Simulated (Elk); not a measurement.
# LaAs (P4/mmm) in Elk: reference runs

Reference runs on LaAs: the cell as given and a disturbed copy.

All numbers are computed with Elk 11.2.3 (patched build); they aren't measurements. Logs are shortened: lines on timing, memory, paths and dates and some standing lists are left out, and cuts for length are marked.

### 1 The structure

The structure is tetragonal, space group P4/mmm (No. 123). Conventional cell: a = 3.901 Å, b = 3.901 Å, c = 3.389 Å, α = 90.00°, β = 90.00°, γ = 90.00°. La (site symmetry 4/mmm) has 8 As at 3.24 Å and 2 La at 3.39 Å as nearest neighbours. As (site symmetry 4/mmm) has 8 La at 3.24 Å and 2 As at 3.39 Å as nearest neighbours.

The cell comes from a database or a generator and needn't be the stable form of this composition.

### 2 Single point, PBE

The input, elk.in:

```
tasks
  0
  33
  43
  53

xctype
  20

rgkmax
  10.0

gmaxvr
  20.0

lmaxapw
  10

lmaxo
  10

nrmtscf
  1.5

nxlo
  2

lorbcnd
  .true.

nempty
  8

epspot
  1e-06

epsengy
  1e-05

maxscl
  120

stype
  3

swidth
  0.001837466

tforce
  .true.

plot3d
  0 0 0
  1 0 0
  0 1 0
  0 0 1
  20 20 17

tshift
  .false.

sppath
  './'

avec
  7.37216365259 0.00000000000 0.00000000000
  0.00000000000 7.37216365259 0.00000000000
  0.00000000000 0.00000000000 6.40374704386

atoms
  2
  'La.in'
  1
  0.0000000000 0.0000000000 0.0000000000   0.000 0.000 0.000
  'As.in'
  1
  0.5000000000 0.5000000000 0.5000000000   0.000 0.000 0.000

ngridk
  7 7 8
```

The input, La.in:

```
 'La'                                       : spsymb
 'lanthanum'                                : spname
  -57.0000                                  : spzn
   253209.2366                              : spmass
  0.264906E-06    2.8000    51.9000    700    : rminsp, rmt, rmaxsp, nrmt
  19                                        : nstsp
   1   0   1   2.00000  T                   : nsp, lsp, ksp, occsp, spcore
   2   0   1   2.00000  T
   2   1   1   2.00000  T
   2   1   2   4.00000  T
   3   0   1   2.00000  T
   3   1   1   2.00000  T
   3   1   2   4.00000  T
   3   2   2   4.00000  T
   3   2   3   6.00000  T
   4   0   1   2.00000  T
   4   1   1   2.00000  T
   4   1   2   4.00000  T
   4   2   2   4.00000  T
   4   2   3   6.00000  T
   5   0   1   2.00000  F
   5   1   1   2.00000  F
   5   1   2   4.00000  F
   5   2   2   1.00000  F
   6   0   1   2.00000  F
   1                                        : apword
    0.1500   0  F                           : apwe0, apwdm, apwve
   0                                        : nlx
  6    : nlorb
   0   2                                    : lorbl, lorbord
    0.1500   0  F                           : lorbe0, lorbdm, lorbve
    0.1500   1  F
   1   2                                    : lorbl, lorbord
    0.1500   0  F                           : lorbe0, lorbdm, lorbve
    0.1500   1  F
   2   2                                    : lorbl, lorbord
    0.1500   0  F                           : lorbe0, lorbdm, lorbve
    0.1500   1  F
   0   2                                    : lorbl, lorbord
    0.1500   0  F                           : lorbe0, lorbdm, lorbve
   -1.4321   0  T
   1   2                                    : lorbl, lorbord
    0.1500   0  F                           : lorbe0, lorbdm, lorbve
   -0.7953   0  T
   3   2
    0.5000   0  F
    0.5000   1  F
```

The input, As.in:

```
 'As'                                       : spsymb
 'arsenic'                                  : spname
  -33.0000                                  : spzn
   136573.7220                              : spmass
  0.348155E-06    2.4000    44.7786    500    : rminsp, rmt, rmaxsp, nrmt
  12                                        : nstsp
   1   0   1   2.00000  T                   : nsp, lsp, ksp, occsp, spcore
   2   0   1   2.00000  T
   2   1   1   2.00000  T
   2   1   2   4.00000  T
   3   0   1   2.00000  T
   3   1   1   2.00000  T
   3   1   2   4.00000  T
   3   2   2   4.00000  F
   3   2   3   6.00000  F
   4   0   1   2.00000  F
   4   1   1   1.00000  F
   4   1   2   2.00000  F
   1                                        : apword
    0.1500   0  F                           : apwe0, apwdm, apwve
   0                                        : nlx
   5                                        : nlorb
   0   2                                    : lorbl, lorbord
    0.1500   0  F                           : lorbe0, lorbdm, lorbve
    0.1500   1  F
   1   2                                    : lorbl, lorbord
    0.1500   0  F                           : lorbe0, lorbdm, lorbve
    0.1500   1  F
   2   2                                    : lorbl, lorbord
    0.1500   0  F                           : lorbe0, lorbdm, lorbve
    0.1500   1  F
   2   2                                    : lorbl, lorbord
    0.1500   0  F                           : lorbe0, lorbdm, lorbve
   -1.4917   0  T
   0   2                                    : lorbl, lorbord
    0.1500   0  F                           : lorbe0, lorbdm, lorbve
   -0.5401   0  T
```

Potentials or basis: APW+lo converged.

Run with:

```bash
$ OMP_NUM_THREADS=2 elk
```

INFO.OUT:

```text
┌─────────────────────────┐
│ Elk code version 11.2.3 │
└─────────────────────────┘

All units are atomic (Hartree, Bohr, etc.)

┌─────────────────────────────────────────────────┐
│ Ground-state run starting from atomic densities │
└─────────────────────────────────────────────────┘

Lattice vectors :
   7.372163653       0.000000000       0.000000000
   0.000000000       7.372163653       0.000000000
   0.000000000       0.000000000       6.403747044

Reciprocal lattice vectors :
  0.8522851097       0.000000000       0.000000000
   0.000000000      0.8522851097       0.000000000
   0.000000000       0.000000000      0.9811732512

Unit cell volume      :    348.0359476
Brillouin zone volume :   0.7127143479

Muffin-tin inner radius fraction :   0.1000000000E-01

Nuclei treated as point charges

Species : 1 (La)
 parameters loaded from : La.in
 name : lanthanum
 nuclear charge    :   -57.00000000
 electronic charge :    57.00000000
 atomic mass :    253209.2366
 muffin-tin radius :    2.800000000
 number of radial points in muffin-tin :   1049
 inner part over the whole radius :   0.9859371872E-02
 number on inner part of muffin-tin    :    757
 approximate nuclear radius :   0.9226798129E-04
 number of mesh points to nuclear radius :    397
 atomic positions (lattice), magnetic fields (Cartesian) :
  1 :   0.00000000  0.00000000  0.00000000    0.00000000  0.00000000  0.00000000

Species : 2 (As)
 parameters loaded from : As.in
 name : arsenic
 nuclear charge    :   -33.00000000
 electronic charge :    33.00000000
 atomic mass :    136573.7220
 muffin-tin radius :    2.400000000
 number of radial points in muffin-tin :    749
 inner part over the whole radius :   0.9843946925E-02
 number on inner part of muffin-tin    :    535
 approximate nuclear radius :   0.7712558785E-04
 number of mesh points to nuclear radius :    270
 atomic positions (lattice), magnetic fields (Cartesian) :
  1 :   0.50000000  0.50000000  0.50000000    0.00000000  0.00000000  0.00000000

Total number of atoms per unit cell :    2
Total muffin-tin volume :    149.8581584
 ratio of muffin-tin to unit cell volume :   0.4305824137

Spin treatment :
 spin-unpolarised

Number of Bravais lattice symmetries :   16
Number of crystal symmetries         :   16
Crystal has inversion symmetry
Real symmetric eigensolver will be used

k-point grid :      7     7     8
k-point offset :    0.000000000       0.000000000       0.000000000
k-point set is reduced with full crystal symmetry group
Total number of k-points :       50

Muffin-tin radius times maximum |G+k| :    10.00000000
 using average radius
Maximum |G+k| for APW functions       :    3.846153846
Maximum (1/2)|G+k|²                   :    7.396449704
Maximum |G| for potential and density :    20.00000000
Constant for pseudocharge density :   14
 order of it for each species :   21  21
 order of it for pair densities of each species (exact exchange by exxq0 0: 25) :   21  16
Radial integration step length :    1

G-vector grid sizes :     48    48    42
Number of G-vectors :    47037

Maximum angular momentum used for
 APW functions            :   10
 outer part of muffin-tin :   10
 inner part of muffin-tin :    2

Total nuclear charge    :   -90.00000000
Total core charge       :    64.00000000
Total valence charge    :    26.00000000
Total excess charge     :    0.000000000
Total electronic charge :    90.00000000

Effective Wigner radius, rₛ :   0.9737130595

Number of empty states         :     16
Total number of valence states :     30
Total number of core states    :     64

Conduction state local-orbitals added automatically
Third-order local-orbitals added for an l without core states : F
Total number of local-orbitals :    313

Exchange-correlation functional :     20     0     0
 Perdew-Burke-Ernzerhof, Phys. Rev. Lett. 77, 3865 (1996)
 gradient requirement :    1
 generalised gradient approximation (GGA)

Smearing type :    3
[... 16 lines left out ...]

Energies :
 Fermi                       :     0.17712531971887
 sum of occupied eigenvalues :     -6555.2721906219
 electron kinetic            :      11405.183881857
 core electron kinetic       :      11170.483372519
 Coulomb                     :     -21876.800123697
 Coulomb potential           :     -17572.175284004
 nuclear-nuclear             :     -1087.9108527371
 electron-nuclear            :     -24024.200367984
 Madelung                    :     -13090.712481695
 xc potential                :     -388.28078847529
 exchange                    :     -283.28954184875
 correlation                 :     -4.7672113841628
 electron entropic           :    -0.28630650350084E-03
 total energy                :     -10759.673281379

Density of states at Fermi energy :    26.97901507
 (states/Hartree/unit cell)

Estimated indirect band gap :   0.6260882828E-02
 from k-point 19 to k-point 2
Estimated direct band gap   :   0.1310184977E-01
 at k-point 20

Charges :
 core                        :    64.00000000
 valence                     :    26.00000000
 interstitial                :    3.939046525
 muffin-tins (core leakage)
  species : 1 (La)
   atom 1                    :    54.51050175     (  0.2246455139E-03)
  species : 2 (As)
   atom 1                    :    31.55045172     (  0.1432745504E-03)
 total in muffin-tins        :    86.06095347
 total calculated charge     :    89.99963523
 total charge                :    90.00000000
 error                       :   0.3647697644E-03

┌─────────────────┐
│ Loop number : 2 │
└─────────────────┘

Energies :
 Fermi                       :     0.17857096388775
 sum of occupied eigenvalues :     -6555.1549610265
 electron kinetic            :      11404.409187973
 core electron kinetic       :      11169.866976912
 Coulomb                     :     -21876.805353069
 Coulomb potential           :     -17572.141232855
 nuclear-nuclear             :     -1087.9108527371
 electron-nuclear            :     -24024.239404007
 Madelung                    :     -13090.734736642
 xc potential                :     -387.42291614395
 exchange                    :     -283.29021962666
 correlation                 :     -4.7672452557520
 electron entropic           :    -0.28647034997037E-03
 total energy                :     -10760.453916449

Density of states at Fermi energy :    26.97720096
 (states/Hartree/unit cell)

Estimated indirect band gap :   0.6152770576E-02
 from k-point 19 to k-point 2
Estimated direct band gap   :   0.1301807597E-01
 at k-point 20

Charges :
 core                        :    64.00000000
 valence                     :    26.00000000
 interstitial                :    3.938604261
 muffin-tins (core leakage)
  species : 1 (La)
   atom 1                    :    54.51293891     (  0.2245700276E-03)
  species : 2 (As)
   atom 1                    :    31.54845683     (  0.1432589473E-03)
 total in muffin-tins        :    86.06139574
 total calculated charge     :    89.99963532
 total charge                :    90.00000000
 error                       :   0.3646806870E-03

RMS change in Kohn-Sham potential (target) :   0.1113280445     (  0.1000000000E-05)
Absolute change in total energy (target)   :   0.7806350699     (  0.1000000000E-04)

[... 13 loops left out; their totals and residuals stand in TOTENERGY.OUT and RMSDVS.OUT ...]

┌──────────────────┐
│ Loop number : 16 │
└──────────────────┘

Energies :
 Fermi                       :     0.35063424631377
 sum of occupied eigenvalues :     -6539.8938039231
 electron kinetic            :      11405.676846116
 core electron kinetic       :      11169.515713951
 Coulomb                     :     -21876.438199063
 Coulomb potential           :     -17569.740811073
 nuclear-nuclear             :     -1087.9108527371
 electron-nuclear            :     -24025.184609058
 Madelung                    :     -13091.567793526
 xc potential                :     -375.82983896568
 exchange                    :     -283.31918874203
 correlation                 :     -4.7678362951921
 electron entropic           :    -0.30940899490464E-03
 total energy                :     -10758.848687393

Density of states at Fermi energy :    28.39125847
 (states/Hartree/unit cell)

Estimated indirect band gap :   0.2117662535E-02
 from k-point 9 to k-point 19
Estimated direct band gap   :   0.1335278884E-01
 at k-point 20

Charges :
 core                        :    64.00000000
 valence                     :    26.00000000
 interstitial                :    3.879621299
 muffin-tins (core leakage)
  species : 1 (La)
   atom 1                    :    54.62094768     (  0.2232490516E-03)
  species : 2 (As)
   atom 1                    :    31.49943102     (  0.1411613550E-03)
 total in muffin-tins        :    86.12037870
 total calculated charge     :    89.99963863
 total charge                :    90.00000000
 error                       :   0.3613654149E-03

RMS change in Kohn-Sham potential (target) :   0.2247697654E-07 (  0.1000000000E-05)
Absolute change in total energy (target)   :   0.3096296496E-05 (  0.1000000000E-04)

Convergence targets achieved

┌──────────────────┐
│ Loop number : 17 │
└──────────────────┘

Energies :
 Fermi                       :     0.35063427637382
 sum of occupied eigenvalues :     -6539.8938019223
 electron kinetic            :      11405.676847718
 core electron kinetic       :      11169.515715349
 Coulomb                     :     -21876.438199840
 Coulomb potential           :     -17569.740811355
 nuclear-nuclear             :     -1087.9108527371
 electron-nuclear            :     -24025.184610026
 Madelung                    :     -13091.567794163
 xc potential                :     -375.82983828595
 exchange                    :     -283.31918875640
 correlation                 :     -4.7678362947962
 electron entropic           :    -0.30940899723615E-03
 total energy                :     -10758.848686582

Density of states at Fermi energy :    28.39125902
 (states/Hartree/unit cell)

Estimated indirect band gap :   0.2117662051E-02
 from k-point 9 to k-point 19
Estimated direct band gap   :   0.1335278990E-01
 at k-point 20

Charges :
 core                        :    64.00000000
 valence                     :    26.00000000
 interstitial                :    3.879621302
 muffin-tins (core leakage)
  species : 1 (La)
   atom 1                    :    54.62094768     (  0.2232490489E-03)
  species : 2 (As)
   atom 1                    :    31.49943102     (  0.1411613570E-03)
 total in muffin-tins        :    86.12037870
 total calculated charge     :    89.99963863
 total charge                :    90.00000000
 error                       :   0.3613654143E-03

┌──────────────────────────────┐
│ Self-consistent loop stopped │
└──────────────────────────────┘

Warning : core states of species 1 leak from the muffin-tin :   0.2232490489E-03

Warning : core states of species 2 leak from the muffin-tin :   0.1411613570E-03

Wrote STATE.OUT

Warning : forces can be off the total's slope at a low rgkmax or by a GGA

Forces :
 species :    1 (La)
  atom :    1
   Hellmann-Feynman          :     0.00000000    0.00000000    0.00000000
   IBS                       :     0.00000000    0.00000000    0.00000000
   total force               :     0.00000000    0.00000000    0.00000000
   total magnitude           :     0.00000000
 species :    2 (As)
  atom :    1
   Hellmann-Feynman          :    -0.00000000    0.00000000    0.00000000
   IBS                       :     0.00000000    0.00000000    0.00000000
   total force               :     0.00000000    0.00000000    0.00000000
   total magnitude           :     0.00000000
```

Run time: 92 s. Hardware: 2 threads of Arm Neoverse V2, shared host; peak memory 0.26 GiB.

What came out:

```yaml
Free_energy: -292763.1872 eV
Band_gap_on_the_k_mesh: none (metal or under the smearing width)
Density_of_states_at_the_Fermi_level: 1.04 states/eV per cell
```

Caveat: forces at this basis size can be off by some per cent; some core charge leaks from the spheres.

### 3 Single point, PBE (atoms moved at random, drawn with an rms of 0.05 Å)

elk.in: that of step 2 with these lines changed.

```diff
@@ -2,5 +2,2 @@
   0
-  33
-  43
-  53
 
@@ -51,12 +48,2 @@
 
-plot3d
-  0 0 0
-  1 0 0
-  0 1 0
-  0 0 1
-  20 20 17
-
-tshift
-  .false.
-
 sppath
@@ -73,6 +60,6 @@
   1
-  0.0000000000 0.0000000000 0.0000000000   0.000 0.000 0.000
+  -0.0162210000 0.0038760000 -0.0083600000   0.000 0.000 0.000
   'As.in'
   1
-  0.5000000000 0.5000000000 0.5000000000   0.000 0.000 0.000
+  0.4929020000 0.4930460000 0.5029760000   0.000 0.000 0.000
```

La.in is that of step 2.

As.in is that of step 2.

Potentials or basis: APW+lo converged.

Run with:

```bash
$ OMP_NUM_THREADS=2 elk
```

Run time: 18 min. Hardware: 2 threads of Arm Neoverse V2, shared host; peak memory 0.39 GiB.

The run converged. Its results:

```yaml
Free_energy: -292763.1826 eV
Largest_force: 0.163 eV/Å
Band_gap_on_the_k_mesh: none (metal or under the smearing width)
Density_of_states_at_the_Fermi_level: 1.05 states/eV per cell
```

Forces on the atoms (eV/Å):
```
La   0.105 -0.125  0.010
As  -0.105  0.125 -0.010
```

Levels at points of the mesh, in eV from the Fermi level:
```
           k point  band 11  band 12  band 13  band 14  band 15  band 16
(0.00, 0.00, 0.00)    -1.07    -0.96    -0.50    -0.45     0.97     1.83
(0.00, 0.00, 0.50)    -4.50    -1.50    -1.49     0.48     1.36     1.82
```

Caveat: forces at this basis size can be off by some per cent; some core charge leaks from the spheres.
